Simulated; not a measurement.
**Hf: the effect of target pressure**

The system is Hf.

```
Hf
1.0
     3.19670    0.00000    0.00000
    -1.59835    2.76842    0.00000
     0.00000    0.00000    5.05780
Hf
2
Direct
  0.66667 0.33333 0.75000
  0.33333 0.66667 0.25000
```

Alike in all runs:

```yaml
Program: an electronic-structure code
Task: relaxation of cell and atoms
Functional: PBEsol
Potentials_or_basis: built-in PAW
Cutoff: "420 eV (not typed: the program's choice for these potentials)"
k_mesh: 10 × 10 × 5
Occupations: fermi-dirac, width 0.05 eV
Spin: no spin polarisation
```

Each run relaxes the cell or the atoms first.

```csv
target pressure,relaxed volume (Å³/atom)
0 GPa,21.57
2 GPa,?
5 GPa,20.70
10 GPa,19.97
20 GPa,18.78
30 GPa,17.83
```

What does the run with target pressure 2 GPa give?

Relaxed volume 21.20 Å³/atom.

Worked out: In Murnaghan's law V^(-B') rises as a straight line in P. The other rows fit best with B' = 3.2, V0 = 21.57 Å³/atom and B0 = 115 GPa, which gives 21.20 Å³/atom at 2 GPa, against the run's 21.20.

Caveats: the plane-wave basis is chosen anew once the cell has moved, so the energies of steps on either side of that aren't comparable; the PAW data sets come from PBE, with cores solved anew for the run's functional, which leaves a small shift of forces and pressure; the volume moved by over 15 % (some runs).

Run times: 6 timed runs behind this (PBEsol cell relaxation; inputs of 2 atoms) took 13 to 18 s of wall time each (median 14 s), on 2 threads of Intel Xeon Platinum 8488C (Sapphire Rapids). Launch command: `dft run input.yaml --threads 2 --pin off --max-ram 5632MiB --backend cpu --events-out ev --progress --plain --runs-dir out`. The hosts were shared with other jobs. The program was a development build.
